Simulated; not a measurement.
Density of states of TePd (P6_3/mmc, a = 4.157 Å, b = 4.157 Å, c = 5.618 Å, α = 90.00°, β = 90.00°, γ = 120.00°), in states per eV and primitive cell, averaged over bins of 0.4 eV. Method: DFT PBEsol, scalar-relativistic, plane waves, PAW.

Settings: cutoff 420 eV, Γ-centred mesh 12×12×8 on the computed 4-atom cell, Gaussian smearing of 0.10 eV; no spin polarisation.

The cell is relaxed at this level. The states (both spins) are summed by tetrahedra on a 18×18×12 mesh at the self-consistent density. Energies are bin centres; the table starts no lower than −8 eV and ends at 6 eV, or lower where the solved bands end.

It is a metal at this level.

```
E − E_F (eV) total Pd 4d Te 5p Te 5s Pd 4s
       -6.55   1.18   0.25   0.87   0.01   0.02
       -6.15   3.19   0.74   2.33   0.03   0.03
       -5.75   3.06   1.01   1.97   0.03   0.02
       -5.35   3.96   2.10   1.78   0.03   0.01
       -4.95   4.16   2.29   1.78   0.03   0.01
       -4.55   4.71   3.04   1.57   0.02   0.00
       -4.15   6.28   4.15   1.96   0.07   0.00
       -3.75   5.83   3.61   2.02   0.07   0.00
       -3.35   4.03   3.51   0.45   0.02   0.00
       -2.95   9.08   8.47   0.45   0.03   0.00
       -2.55   5.67   5.00   0.51   0.07   0.00
       -2.15   5.74   5.02   0.55   0.07   0.00
       -1.75   3.16   2.06   0.93   0.08   0.00
       -1.35   3.04   1.66   1.14   0.14   0.00
       -0.95   2.54   1.26   1.07   0.13   0.00
       -0.55   2.78   1.27   1.28   0.13   0.00
       -0.15   1.59   0.55   0.91   0.06   0.00
        0.25   2.32   0.71   1.39   0.07   0.00
        0.65   2.15   0.60   1.37   0.04   0.00
        1.05   2.15   0.58   1.40   0.02   0.00
        1.45   2.44   0.61   1.66   0.01   0.00
        1.85   0.87   0.21   0.62   0.00   0.00
        2.25   0.04   0.01   0.02   0.00   0.00
        2.65   0.09   0.00   0.01   0.00   0.00
        3.05   0.43   0.01   0.03   0.00   0.00
        3.45   1.05   0.03   0.07   0.00   0.00
        3.85   2.47   0.06   0.17   0.00   0.00
        4.25   3.02   0.06   0.18   0.00   0.00
        4.65   2.08   0.04   0.12   0.00   0.00
        5.05   1.26   0.01   0.05   0.00   0.00
        5.45   2.06   0.02   0.06   0.00   0.00
```

The columns after the total are the Löwdin projections on the occupied valence shells of the potentials. The rest of the total lies in shells that are empty in the free atom, which aren't projected, and between the atoms.

Spin-orbit coupling is left out, which matters for the bands of heavy elements.

Cost: 1 run of about 1.4 core-minutes, on Arm Neoverse V1 (shared hosts).